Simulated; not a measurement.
A first try at an all-electron equation of state of LaHg, space group Pm-3m, using the DFT code, driven from Python.

Script `eos_lapw_lahg.py`:
```python
'''All-electron equation of state of LaHg.'''

from dataclasses import dataclass

import dft as az
from ase.eos import EquationOfState
from ase.units import GPa
import numpy as np


@dataclass(frozen=True)
class RunConfig:
    xc: str = 'LDA'
    smearing: str = 'fermi_dirac'
    tolerance: float = 1e-09
    kgrid: tuple[int, ...] = (8, 8, 8)


cfg = RunConfig()

VECTORS = np.array([
    [3.864, 0.0, 0.0],
    [0.0, 3.864, 0.0],
    [0.0, 0.0, 3.864],
])
SITES = [
    ('La', (0.5, 0.5, 0.5)),
    ('Hg', (0.0, 0.0, 0.0)),
]


def build(cell):
    crystal = az.Crystal(lattice=az.Lattice.of(cell))
    for symbol, position in SITES:
        crystal = crystal.atom(symbol, position)
    return crystal

volumes, energies = [], []
for scale in np.linspace(0.94, 1.06, 7):
    cell = VECTORS * scale ** (1 / 3)
    setup = (
        build(cell).calculation()
        .functional(cfg.xc)
        .occupations(cfg.smearing, width=100 * az.meV)
        .scf(tolerance=cfg.tolerance)
        .kpoints(*cfg.kgrid)
        .pseudopotentials('all_electron', lapw=True, basis_error=0.002)
    )
    rep = setup.report
    volumes.append(abs(np.linalg.det(cell)) / len(SITES))
    energies.append(rep['free_energy_ev'] / len(SITES))
    print(f'{scale:.3f} {volumes[-1]:9.4f} A^3/atom {energies[-1]:16.5f} eV/atom  (estimated basis error {1000 * rep["lapw_basis_errors"]["total_ev_per_atom"]:.2f} meV/atom)')
v0, e0, bulk = EquationOfState(volumes, energies, eos='birchmurnaghan').fit()
print(f'V0 = {v0:.4f} A^3/atom, B0 = {bulk / GPa:.1f} GPa')
```

```console
$ python eos_lapw_lahg.py
Traceback (most recent call last):
  File "eos_lapw_lahg.py", line 49, in <module>
    rep = setup.report
          ^^^^^^^^^^^^
AttributeError: 'Calculation' object has no attribute 'report'
```

Why does it end like this?

The fault: the calculation is never run. The change:

```diff
--- before
+++ after
@@ -48,3 +48,3 @@
     )
-    rep = setup.report
+    rep = setup.run(threads=1, backend='cpu').report
     volumes.append(abs(np.linalg.det(cell)) / len(SITES))
```

The mended script runs so:

`python eos_lapw_lahg.py` gives:
```text
0.940   27.1150 A^3/atom    -382237.30395 eV/atom  (estimated basis error 0.53 meV/atom)
0.960   27.6919 A^3/atom    -382237.30431 eV/atom  (estimated basis error 0.54 meV/atom)
0.980   28.2688 A^3/atom    -382237.30006 eV/atom  (estimated basis error 0.53 meV/atom)
1.000   28.8457 A^3/atom    -382237.29169 eV/atom  (estimated basis error 0.53 meV/atom)
1.020   29.4226 A^3/atom    -382237.27966 eV/atom  (estimated basis error 0.52 meV/atom)
1.040   29.9995 A^3/atom    -382237.26438 eV/atom  (estimated basis error 0.51 meV/atom)
1.060   30.5765 A^3/atom    -382237.24619 eV/atom  (estimated basis error 0.51 meV/atom)
V0 = 27.4480 A^3/atom, B0 = 64.2 GPa
```

Caveats:
- All-electron totals depend on functional, relativistic treatment and basis; only differences at equal settings carry meaning.
- Spin-orbit coupling, which matters for elements this heavy, is left out.
- The structure is a deposited one; some such entries were measured under pressure or heat, so a shift against it needn't be the functional's error alone.
- Wall time of the script: 100 s on 1 thread of Arm Neoverse V1, with other jobs on the host, peak memory 0.39 GiB.
